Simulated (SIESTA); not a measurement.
TiAu under changes of volume

One of the cells (17.572 Å³/atom); the others are scaled copies at fixed shape and fractional positions:

```
Au Ti
1.0
     3.27555    0.00000    0.00000
     0.00000    3.27555    0.00000
     0.00000    0.00000    3.27555
Au Ti
1 1
Direct
  0.00000 0.00000 0.00000
  0.50000 0.50000 0.50000
```

Measurements of this composition are mostly on another form, of space group No. 51.

| Quantity | Value |
| --- | --- |
| Program | SIESTA 5.4.2 |
| Functional | PBEsol |
| Potentials or basis | PseudoDojo 0.4 standard (PBEsol files) |
| Basis | DZP (energy shift 0.003 Ry; two zetas on semicore shells) |
| Grid cutoff | 800 Ry |
| Energy shift | 0.003 Ry |
| k mesh | 8 × 8 × 8 |
| Occupations | fermi-dirac, width 0.05 eV |
| Spin | no spin polarisation |

```tsv
volume (Å³/atom)	energy over the lowest point (meV/atom)	pressure (GPa)
16.194	7.08	5.3
16.538	0.00	1.7
16.883	0.21	-1.6
17.572	20.26	-7.3
17.917	?	?
18.261	61.38	-11.6
```

Q: What does the run at 17.917 Å³/atom give?

A: Energy over the lowest point 38.52 meV/atom; pressure -9.5 GPa.

Worked out: A Birch-Murnaghan fit of order 3 (a polynomial in V^(-2/3)) to the other rows has its minimum at 16.69 Å³/atom with B0 = V·E''(V) = 160 GPa and B' = 4.7. It gives 38.49 meV/atom at 17.917 Å³/atom, against the run's 38.52, and -dE/dV = -9.6 GPa, against -9.5.

Energies are extrapolated to zero smearing.

Caveats: short orbitals over semicore shells can move pressures by several GPa; the basis of atomic orbitals isn't converged, which shifts pressures, moduli and gaps.

Cost: 6 timed runs behind this (PBEsol single point; inputs of 2 atoms) took 53 to 65 s of wall time each (median 59 s), on one thread of Arm Neoverse V2. Launch command of the longest: `siesta < TiAu.fdf > TiAu.out 2>&1`. The hosts were shared, so the times are rough.
